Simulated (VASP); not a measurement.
The system is TaRu.

```
Ta Ru
1.0
     3.18700    0.00000    0.00000
     0.00000    3.18700    0.00000
     0.00000    0.00000    3.18700
Ta Ru
1 1
Direct
  0.50000 0.50000 0.50000
  0.00000 0.00000 0.00000
```

```yaml
Program: VASP 6.6.1
Task: relaxation of cell and atoms
Functional: PBEsol
Potentials_or_basis: VASP PAW PBE potentials, release 64 (Ta_pv, Ru_pv)
Cutoff: 600 eV
k_mesh: 8 × 8 × 8
Occupations: fermi-dirac, width 0.05 eV
Spin: no spin polarisation
```

At the start: pressure -10.7 GPa; volume 16.19 Å³/atom.

How do energy, volume and symmetry change on relaxing?

Over 6 steps the energy falls by 23.3 meV/atom and the volume is 15.51 Å³/atom (-4.2 %); space group Pm-3m (No. 221, to 0.05 Å).

The path:
```csv
step,energy change (eV),largest force (eV/Å),pressure (GPa),volume (Å³)
1,0.0000,0.0000,-10.70,32.37
2,0.3565,0.0000,41.54,27.57
3,-0.0464,0.0000,-0.35,31.08
4,-0.0465,0.0000,-0.22,31.04
5,-0.0465,0.0000,0.31,30.99
6,-0.0465,0.0000,0.00,31.02
```

Final structure:
```
Ta Ru
1.0
     3.14200    0.00000    0.00000
     0.00000    3.14200    0.00000
     0.00000    0.00000    3.14200
Ta Ru
1 1
Direct
  0.50000 0.50000 0.50000
  0.00000 0.00000 0.00000
```

Caveat: the PAW data sets were made with another functional, which shifts forces and pressure a little.

Run time: the PBEsol cell relaxation behind this (2 atoms in its input) needed 43 s (wall time) on one MPI rank of Intel Xeon 6975P-C (Granite Rapids). Launch command: `mpirun -np 1 vasp_std > vasp.out`. The host was shared, so the time is rough.
